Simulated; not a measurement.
# One structure, 3 elements: CrTe2, Te2Mo, Te2W

Plane-wave DFT with scalar-relativistic PAW potentials, cutoff 420 eV, Γ-centred meshes chosen by cell and gap, Gaussian smearing with energies taken to zero width. Every cell was relaxed (cell and atoms) in a run of its own, within the symmetry of its start. Functional: PBE+D3(BJ).

All members share space group P-6m2 and the same sites; only the element on one set of sites changes (Cr, Mo, W). Members needn't be the stable form of their composition. Energies over the elements, where given, are against the elements' standard states in the same functional (H₂, N₂, O₂ and halogens uncorrected, Hg as a solid). The first member:

Space group P-6m2 (No. 187). a = 3.490 Å, b = 3.490 Å, c = 7.371 Å, α = 90.00°, β = 90.00°, γ = 120.00°
```json
{"atom": "Cr", "site": "1a", "symmetry": "-6m2", "x": "0.0000", "y": "0.0000", "z": "0.0000"}
{"atom": "Te", "site": "2h", "symmetry": "3m.", "x": "0.3333", "y": "0.6667", "z": "0.2324"}
```

```tsv
compound	V (Å³/atom)	a (Å)	c (Å)	gap on mesh (eV)
CrTe2	25.92	3.490	7.371	0.49
Te2W	26.97	3.499	7.631	0.97
```

Predict the member with Mo.

V (Å³/atom) 26.89, a (Å) 3.495, c (Å) 7.624, gap on mesh (eV) 0.93. Interpolating linearly in period between Cr and W would give 26.44 Å³/atom (1.7 % too small) and a gap of 0.73 eV. Over the whole series the volume grows at each step down the group; the gap widens. W is hardly larger than Mo here (26.97 against 26.89 Å³/atom), as one expects from the lanthanide contraction and relativistic shrinking of 6s.

Spin-orbit coupling is left out, which matters for the bands of heavy elements. An atom lies near a switch of its D3 coefficient C6 between reference coordination numbers, so the dispersion energy changes steeply there and can make or shift the minimum.

Timing: 3 timed runs behind this (PBE+D3(BJ) cell relaxation; inputs of 3 atoms) took 23 to 65 s of wall time each, on one thread of Arm Neoverse V2 or Intel Xeon 6975P-C (Granite Rapids). Launch command: `dft run input.yaml --threads 1 --pin off --max-ram 2560MiB --backend cpu --events-out ev --progress --plain --runs-dir out`. The hosts were shared, and the program was a development build.
